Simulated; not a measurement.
GdTiGe

Computed with an electronic-structure code (plane waves, PAW, 420 eV cutoff): PBE+U (U_eff = 6 eV on Gd 4f), scalar-relativistic, collinear spin, Γ-centred 8×8×8 mesh, 0.05 eV Gaussian smearing; PAW files: the program's generated set soft_2.

```
Gd Ti Ge
1.0
    -2.03658    2.03658    7.83532
     2.03658   -2.03658    7.83532
     2.03658    2.03658   -7.83532
Gd Ti Ge
2 2 2
Direct
  0.32477 0.32477 0.00000
  0.67523 0.67523 0.00000
  0.50000 0.00000 0.50000
  0.00000 0.50000 0.50000
  0.11942 0.11942 0.00000
  0.88058 0.88058 0.00000
```

The chain of runs began from a cell as deposited in COD, expanded in volume.

Magnetic state: ferromagnetic, site spin moments Gd 7.30; Ti 0.77; Ge -0.06 μB.

The cell is relaxed to zero pressure at this level.

The cell has space group I4/mmm (read at 0.01 Å). In it the stress is -0.05, -0.05, -0.05, 0.00, 0.00, 0.00 GPa and the largest force component 0.000 eV/Å. Each change below starts from this cell, without further relaxation. Stress is in GPa, positive in compression, in the order xx, yy, zz, yz, xz, xy; energies are counted from the cell above and are free energies with the smearing's entropy, which match forces and stress in a metal.

Question: One atom was moved along a Cartesian axis, and these forces appeared. Which atom, and about how far?
| atom | Fx (eV/Å) | Fy | Fz |
| --- | --- | --- | --- |
| Gd1 | 0.018 | 0.000 | -0.001 |
| Gd2 | 0.018 | 0.000 | 0.001 |
| Ti3 | 0.192 | 0.000 | 0.000 |
| Ti4 | -0.553 | 0.000 | 0.000 |
| Ge5 | 0.162 | 0.000 | 0.021 |
| Ge6 | 0.162 | 0.000 | -0.021 |

Answer: Atom 4 (Ti) is moved by 0.08 Å along x; the energy changes by 22.1 meV per cell.

Question: What stress follows from an engineering strain of 2 % in yz, atoms carried along?

Answer: -0.04, -0.01, -0.02, -1.20, 0.00, 0.00 GPa; the energy changes by 9.7 meV per cell.
```
atom  Fx (eV/Å)      Fy      Fz
 Gd1      0.000   0.050  -0.002
 Gd2      0.000  -0.050   0.002
 Ti3      0.000   0.000   0.000
 Ti4      0.000   0.000   0.000
 Ge5      0.000  -0.029   0.005
 Ge6      0.000   0.029  -0.005
```
The change of the stress over the strain gives a clamped-atom stiffness of about 60 GPa for this component.
In a harmonic crystal the energy would rise by V(½Cε² − σ₀ε), with σ₀ the stress of the unstrained cell, = 9.7 meV, which matches.

With a Hubbard U or exact exchange the result depends on the state in which the open shell ends, and a lower one can't be excluded. These numbers lack spin–orbit coupling. Site moments are of spin, integrated over atomic spheres.

Run times: 3 timed runs behind this (inputs of 6 atoms) needed 89 s to 2.4 min of wall time each, on 4 threads of Arm Neoverse V1. Launch command: `dft run input.yaml --threads 4 --pin off --max-ram 8192MiB --backend cpu --events-out ev --progress --plain --runs-dir out`. The hosts were shared, so the times are rough. The program was a development build.
